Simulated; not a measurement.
# O under changes of volume

One of the cells (17.288 Å³/atom); the others are scaled copies at fixed shape and fractional positions:

```
CELL_PARAMETERS angstrom
2.85140 -1.66242 0.00000
2.85140 1.66242 0.00000
-2.39449 0.00000 3.64705
ATOMIC_POSITIONS crystal
O 0.97455 0.97455 0.84443
O 0.02545 0.02545 0.15557
```

| Item | Value |
| --- | --- |
| Program | unnamed code |
| Functional | r2SCAN |
| Potentials or basis | all-electron LAPW, scalar-relativistic |
| Cutoff | 871 eV (chosen from the basis error) |
| Basis error allowed | 0.001 eV/atom |
| k mesh | 10 × 10 × 7 |
| Occupations | fermi-dirac, width 0.05 eV |
| Spin | no spin polarisation |

```csv
volume (Å³/atom),energy over the lowest point (meV/atom),pressure (GPa),largest force (eV/Å)
16.251,0.00,-1.6,0.792
16.596,5.15,-2.8,0.215
16.942,12.76,-3.8,0.511
17.288,22.57,-4.8,1.057
17.634,34.35,-5.6,1.576
17.979,?,?,?
18.325,62.99,-7.1,2.517
```

Task: What does the run at 17.979 Å³/atom give?

Result: Energy over the lowest point 47.88 meV/atom; pressure -6.4 GPa; largest force 2.062 eV/Å.

Worked out: A Birch-Murnaghan fit of order 3 (a polynomial in V^(-2/3)) to the other rows has its minimum at 15.80 Å³/atom, just outside them, with B0 = V·E''(V) = 67 GPa and B' = 4.0 at fixed shape and positions, which overstates the stiffness. It gives 47.86 meV/atom at 17.979 Å³/atom, against the run's 47.88, and -dE/dV = -6.7 GPa, against -6.4.

Energies are extrapolated to zero smearing.

Caveats: spin is off for a triplet molecule; forces of over 1 eV/Å show positions far from the minimum, so gaps and moduli don't describe the material at rest (some runs).

Cost: 7 timed runs behind this (r2SCAN single point; inputs of 2 atoms) took 91 to 98 s of wall time each (median 96 s), on one thread of Arm Neoverse V2. Launch command: `dft run input.yaml --threads 1 --pin off --max-ram 3072MiB --backend cpu --events-out ev --progress --plain --runs-dir out`. The hosts were shared, so the times are rough. The program was a development build.
